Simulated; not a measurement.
Wanted: the native input for a run.

| Property | Result |
| --- | --- |
| Task | Born charges and dielectric tensor |
| Functional | PBEsol |
| Potentials or basis | built-in PAW |
| Cutoff | 420 eV (not typed: the program's choice for these potentials) |
| k mesh | 8 × 8 × 8 |
| Occupations | fixed |
| Spin | no spin polarisation |

AlGaAs2:

```
As Ga Al
1.0
     2.00566    1.15797    6.54588
    -2.00566    1.15797    6.54588
     0.00000   -2.31594    6.54588
As Ga Al
2 1 1
Direct
  0.37473 0.37473 0.37473
  0.87516 0.87516 0.87516
  0.49987 0.49987 0.49987
  0.00024 0.00024 0.00024
```

The cell comes from a database or a generator and needn't be the stable form of this composition.

These files were run (other wordings do the same):

input.yaml

```yaml
crystal:
  lattice:
    - [2.0056614335, 1.1579691685, 6.5458783057]
    - [-2.0056614335, 1.1579691685, 6.5458783057]
    - [0.0, -2.3159383371, 6.5458783057]
  atoms:
    - { symbol: As, position: [0.37473107, 0.37473107, 0.37473107] }
    - { symbol: As, position: [0.87515576, 0.87515576, 0.87515576] }
    - { symbol: Ga, position: [0.49987105, 0.49987105, 0.49987105] }
    - { symbol: Al, position: [0.00024112, 0.00024112, 0.00024112] }
hamiltonian:
  xc: pbesol
  pseudopotentials: { kind: paw }
kpoints:
  mp_grid: { grid: [8, 8, 8] }
scf:
  occupations: { method: fixed }
output:
  eigenvalues: true
dielectric:
  method: response
```

Potentials or basis: built-in PAW.

The run is started by

```sh
$ dft run input.yaml --threads 2 --pin off --max-ram 5632MiB --backend cpu --events-out ev --progress --plain --runs-dir out
```

It gave:

* Band gap on the k mesh: 0.81 eV, direct
* Electronic dielectric tensor (diagonal): 11.72, 11.72, 11.47
* Born charges (mean of the diagonal): As -2.16, -2.13; Ga +2.19; Al +2.10 e

Wall time 84 s on 2 threads of Intel(R) Xeon(R) 6975P-C (Granite Rapids), on a shared host, peak memory 1.9 GiB.
